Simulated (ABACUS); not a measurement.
YSe under changes of volume

One of the cells (23.186 Å³/atom); the others are scaled copies at fixed shape and fractional positions:

```
CELL_PARAMETERS angstrom
0.00000 2.85150 2.85150
2.85150 0.00000 2.85150
2.85150 2.85150 0.00000
ATOMIC_POSITIONS crystal
Y 0.50000 0.50000 0.50000
Se 0.00000 0.00000 0.00000
```

* Program: ABACUS 3.10.1
* Functional: PBE
* Potentials or basis: PseudoDojo NC SR 0.4.1 PBE standard
* Cutoff: 1184 eV
* Density cutoff: 4735 eV
* Basis: plane waves
* k mesh: 8 × 8 × 8
* Occupations: fermi-dirac, width 0.05 eV
* Spin: no spin polarisation

| volume (Å³/atom) | energy over the lowest point (meV/atom) | pressure (GPa) |
| --- | --- | --- |
| 21.795 | ? | ? |
| 22.258 | 37.01 | 7.1 |
| 22.722 | 19.50 | 5.0 |
| 23.186 | 7.87 | 3.1 |
| 23.649 | 1.55 | 1.3 |
| 24.113 | 0.00 | -0.2 |
| 24.577 | 2.76 | -1.7 |

Task: What does the run at 21.795 Å³/atom give?

Result: Energy over the lowest point 61.06 meV/atom; pressure 9.5 GPa.

Worked out: A Birch-Murnaghan fit of order 3 (a polynomial in V^(-2/3)) to the other rows has its minimum at 24.04 Å³/atom with B0 = V·E''(V) = 78 GPa and B' = 4.3. It gives 60.99 meV/atom at 21.795 Å³/atom, against the run's 61.06, and -dE/dV = 9.5 GPa, against 9.5.

Energies are extrapolated to zero smearing.

Cost: 7 timed runs behind this (PBE equation of state; inputs of 2 atoms) took 8.1 to 9.8 s of wall time each (median 8.6 s), on 4 MPI ranks of Intel Xeon Platinum 8488C (Sapphire Rapids). Launch command: `OMP_NUM_THREADS=1 mpirun -np 4 abacus > log`. The hosts were shared, so the times are rough.
